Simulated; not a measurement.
An input for Ni

The cell (1 atom) is Ni as an experimental structure (space group Fm-3m). Source: COD entry 2102293; the sample's temperature and pressure aren't taken into account, and it need not be the stable phase.

Theory: DFT, PBE, PAW, plane waves, scalar-relativistic (development build ahead of 0.2.0).

```yaml
crystal:
  lattice:
    - [0.0, 1.7721, 1.7721]
    - [1.7721, 0.0, 1.7721]
    - [1.7721, 1.7721, 0.0]
  atoms:
    - { symbol: Ni, position: [0.0, 0.0, 0.0], spin: 2.0 }
magnetization:
  spin_polarized: true
hamiltonian:
  xc: pbe
  pseudopotentials: { kind: paw }
basis:
  ecutwfc: 420
kpoints:
  mp_grid: { grid: [14, 14, 14] }
scf:
  occupations: { method: fixed }
  lower_state_search: "off"
  max_iter: 50
output:
  forces: true
  stress: true
```

A small moment in a metal is sensitive to the mesh and the smearing. With one magnetic atom in the cell its copies can only be parallel; orders in a larger cell may lie lower. Only one magnetic start was run, with no search, so the state need not be the lowest.

Command:
```sh
dft run input.yaml --threads 2 --pin off --max-ram 5120MiB --backend cpu --events-out ev --progress --plain --runs-dir out
```

Machine: 2 threads of Arm Neoverse N1, with other jobs on the host.

Question: Does the program run this input?

Answer: No, it refuses it: inconsistent input (scf.occupations.method, magnetization): a σ = 0 step fill (method: fixed, or a smearing width below the step floor) with no hard lock on the total moment puts the same N_el/2 bands in each spin channel, which gives a total moment of zero, but the starting moments sum to +2.0000 μB; make the starting moments (crystal.atoms[].spin / magnetization.per_species / magnetization.initial_magnetization) sum to zero, or set magnetization.spin_locking.lock_magnetization: hard with an even integer magnetization.initial_magnetization, or use a smearing method with a finite width, such as fermi_dirac

Question: What has to change?

Answer: The setting at fault is “fixed occupations”: with Fermi–Dirac smearing of 0.05 eV and the automatic number of bands the same cell converges in 11 iterations, spin-polarised, site moments Ni1 0.68 μB, total 0.64 μB per cell, no gap on the k-mesh. Changes that cure it: Fermi–Dirac smearing of 0.1 eV (9 iterations, free energy shifted by -22.5 meV/atom, zero-width estimate shifted by -2.1 meV/atom, pressure -3.7 GPa against -4.0).
